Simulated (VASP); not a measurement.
Input of a VASP 6.6.1 run:

INCAR

```
PREC     = Accurate       # precision mode
ENCUT    = 520            # plane-wave cutoff, eV
EDIFF    = 1E-7           # SCF threshold, eV
ISMEAR   = 0              # smearing method
SIGMA    = 0.02           # smearing width, eV
LREAL    = F              # projectors in reciprocal space
LASPH    = T              # aspherical terms in the spheres
NELM     = 60             # most SCF steps
ALGO     = Fast           # electronic algorithm
ISIF     = 2              # what is computed and relaxed
LWAVE    = F              # write WAVECAR
LCHARG   = F              # write CHGCAR
```

File KPOINTS:

```
Automatic mesh
0
Gamma
  8 8 4
```

Contents of POSCAR:

```
InP
1.0
    4.1681106533      0.0000000000      0.0000000000
   -2.0840553266      3.6096897115      0.0000000000
    0.0000000000      0.0000000000      6.8399900700
In P
2 2
Direct
    0.3333333333      0.6666666667      0.0001962500
    0.6666666667      0.3333333333      0.5001962500
    0.3333333333      0.6666666667      0.3748047500
    0.6666666667      0.3333333333      0.8748047500
```

Contents of KPOINTS_OPT:

```
path GMKGALHA,LM,KH
15
line-mode
reciprocal
 0.0000000000  0.0000000000  0.0000000000  G
 0.5000000000  0.0000000000  0.0000000000  M

 0.5000000000  0.0000000000  0.0000000000  M
 0.3333333333  0.3333333333  0.0000000000  K

 0.3333333333  0.3333333333  0.0000000000  K
 0.0000000000  0.0000000000  0.0000000000  G

 0.0000000000  0.0000000000  0.0000000000  G
 0.0000000000  0.0000000000  0.5000000000  A

 0.0000000000  0.0000000000  0.5000000000  A
 0.5000000000  0.0000000000  0.5000000000  L

 0.5000000000  0.0000000000  0.5000000000  L
 0.3333333333  0.3333333333  0.5000000000  H

 0.3333333333  0.3333333333  0.5000000000  H
 0.0000000000  0.0000000000  0.5000000000  A

 0.5000000000  0.0000000000  0.5000000000  L
 0.5000000000  0.0000000000  0.0000000000  M

 0.3333333333  0.3333333333  0.0000000000  K
 0.3333333333  0.3333333333  0.5000000000  H
```

Potentials or basis: VASP PAW LDA potentials, release 64 (In_d, P).

Command:

```sh
$ cat potpaw_LDA.64/In_d/POTCAR potpaw_LDA.64/P/POTCAR > POTCAR
$ mpirun -np 1 vasp_std > vasp.out
```

Problem. What does it give for the band gap along the path?

Solution. 0.45 eV, direct.

Problem. Estimate the pressure.

Solution. -2.6 GPa.

Problem. Predict the band gap on the k mesh.

Solution. 0.45 eV, direct.

Forces on the atoms (eV/Å):
```
In   0.000  0.000 -0.006
In   0.000  0.000 -0.006
P    0.000  0.000  0.006
P    0.000  0.000  0.006
```

Caveat: spin-orbit coupling is left out, which moves the levels of the heavy elements.

Run time: the LDA band structure behind this (4 atoms in its input) took 96 s of wall time on one MPI rank of Intel Xeon 6975P-C (Granite Rapids). The host was shared with other jobs.
